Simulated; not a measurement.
## FeO under changes of volume

One of the cells (10.695 Å³/atom); the others are scaled copies at fixed shape and fractional positions:

```
Fe O
1.0
    -1.60210    1.60210    2.08339
     1.60210   -1.60210    2.08339
     1.60210    1.60210   -2.08339
Fe O
1 1
Direct
  0.00000 0.00000 0.00000
  0.50000 0.50000 0.00000
```

The cell comes from a database or a generator and needn't be the stable form of this composition.

```yaml
Program: an electronic-structure code
Functional: r2SCAN
Potentials_or_basis: all-electron LAPW, scalar-relativistic
Cutoff: 376 eV (chosen from the basis error)
Basis_error_allowed: 0.001 eV/atom
k_mesh: 12 × 12 × 12
Occupations: fermi-dirac, width 0.05 eV
Spin: collinear spin, ferromagnetic start
Starting_moments: "[3.0, 0.0] μB"
```

```csv
volume (Å³/atom),energy over the lowest point (meV/atom),pressure (GPa)
10.053,0.00,-2.5
10.267,5.59,-6.0
10.481,15.54,-9.0
10.695,29.37,-11.8
10.909,46.63,-14.2
11.123,66.93,-16.3
11.337,?,?
```

Q: What does the run at 11.337 Å³/atom give?

A: Energy over the lowest point 89.90 meV/atom; pressure -18.2 GPa.

Worked out: A Birch-Murnaghan fit of order 3 (a polynomial in V^(-2/3)) to the other rows has its minimum at 9.92 Å³/atom, just outside them, with B0 = V·E''(V) = 184 GPa and B' = 4.6 at fixed shape and positions, which overstates the stiffness. It gives 89.93 meV/atom at 11.337 Å³/atom, against the run's 89.90, and -dE/dV = -18.1 GPa, against -18.2.

Energies are extrapolated to zero smearing.

Caveats: a cell with one magnetic atom can't hold antiferromagnetic order, which such compounds often take.

Run times: 7 timed runs behind this (r2SCAN single point; inputs of 2 atoms) took 1.8 to 2.5 min of wall time each (median 2.4 min), on 2 threads of AMD EPYC 9R45 (Zen 5). Launch command: `dft run input.yaml --threads 2 --pin off --max-ram 6144MiB --backend cpu --events-out ev --progress --plain --runs-dir out`. The hosts were shared, so the times are rough. The program was a development build.
